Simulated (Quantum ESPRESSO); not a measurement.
The system is SnS.

```
Sn S
1.0
     0.00000    2.90000    2.90000
     2.90000    0.00000    2.90000
     2.90000    2.90000    0.00000
Sn S
1 1
Direct
  0.50000 0.50000 0.50000
  0.00000 0.00000 0.00000
```

Measurements of this composition are mostly on another form, of space group No. 62.

Base run:

```yaml
Program: Quantum ESPRESSO 7.5
Functional: PBEsol
Potentials_or_basis: PseudoDojo 0.4.1 SR PBEsol standard
Cutoff: 980 eV
Density_cutoff: 3918 eV
k_mesh: 6 × 6 × 6
Occupations: fixed
Spin: no spin polarisation
```

Its results: band gap on the k mesh, mean-field level 0.71 eV, direct.

Problem. The run is repeated on the same cell with these changes: k mesh from 6 × 6 × 6 to 12 × 12 × 12; k mesh of the self-consistent run from 8 × 8 × 8 to 12 × 12 × 12. What comes out?

Solution. Band gap on the k mesh, mean-field level 0.34 eV, direct.

Caveats: spin-orbit coupling is left out, which moves the levels of the heavy elements.

A k mesh can miss the band edges.

Time and hardware: of two timed runs behind this (PBEsol single point; inputs of 2 atoms), the shorter needed 60 s of wall time and the longer 2.2 min, on one thread of Arm Neoverse V1 or Intel Xeon 6975P-C (Granite Rapids). The hosts were shared with other jobs.
